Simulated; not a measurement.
Runs of the program on Ga2Cu. It takes space group P4/mmm (No. 123, tetragonal). Conventional cell: a = 2.830 Å, b = 2.830 Å, c = 5.839 Å, α = 90.00°, β = 90.00°, γ = 90.00°. Ga (site symmetry 4mm) is surrounded by 1 Ga at 2.39 Å and 4 Cu at 2.64 Å. Cu (site symmetry 4/mmm) is surrounded by 8 Ga at 2.64 Å and 4 Cu at 2.83 Å.

```csv
task,level,cell,k mesh,cutoff (eV),mesh quality,gap on the mesh (eV),pressure (GPa),relaxed volume (Å³/atom),largest force (eV/Å)
relaxation of cell and atoms,PBE+D4,relaxed,9 × 9 × 5,420,not flagged,none,0.0,15.01,-
relaxation of cell and atoms,PBE,relaxed,9 × 9 × 5,420,not flagged,none,0.0,15.93,-
projected density of states,LDA,as given,5 × 5 × 3,420,coarse,none,(b),-,1.27
relaxation of cell and atoms,PBE+D3(BJ)-ATM,relaxed,9 × 9 × 5,420,not flagged,none,0.0,15.28,-
projected density of states,PBEsol,as given,5 × 5 × 3,420,coarse,none,(a),-,1.25
projected density of states,r2SCAN0,as given,5 × 5 × 3,500,coarse,none,-3.9,-,1.27
relaxation of cell and atoms,PBE+D3(BJ),relaxed,9 × 9 × 5,420,not flagged,none,0.0,15.16,-
projected density of states,r2SCAN,as given,5 × 5 × 3,500,coarse,none,-3.6,-,1.27
projected density of states,PBE0,as given,5 × 5 × 3,420,coarse,none,-1.5,-,(c)
projected density of states,HSE06,as given,5 × 5 × 3,420,coarse,none,-1.1,-,1.22
```

Alike in all rows: potentials or basis built-in PAW; no spin polarisation; smearing fermi-dirac 0.05 eV.

**Question.** Estimate the missing entries.

**Answer.** (a) -4.5; (b) -7.8; (c) 1.23.

Caveats: some runs use coarse meshes; the PAW data sets come from PBE, with cores solved anew for the run's functional, which leaves a small shift of forces and pressure (some runs); forces of over 1 eV/Å show positions far from the minimum, so gaps and moduli don't describe the material at rest (some runs); the density of states is complete only up to the lowest level of the last band computed (some runs); the plane-wave basis is chosen anew once the cell has moved, so the energies of steps on either side of that aren't comparable (some runs); pairwise dispersion overbinds metals, which lowers pressure and volume (some runs); the thresholds are loose for stress (some runs).

A k mesh can miss the band edges, and the runs leave out spin-orbit coupling on Ga.

A gap of «none» marks a metal or a gap under the smearing width.

Run times: 10 timed runs behind this (inputs of 3 atoms) took 2.3 to 38 s of wall time each (median 13 s), on 2 threads of Arm Neoverse V1. Of these: PBE cell relaxation, 11 s; PBE+D3(BJ) cell relaxation, 12 s; PBE+D4 cell relaxation, 13 s. Launch command: `dft run input.yaml --threads 2 --pin off --max-ram 5632MiB --backend cpu --events-out ev --progress --plain --runs-dir out`. Each time covers all that its run computed. The hosts were shared with other jobs. The program was a development build.
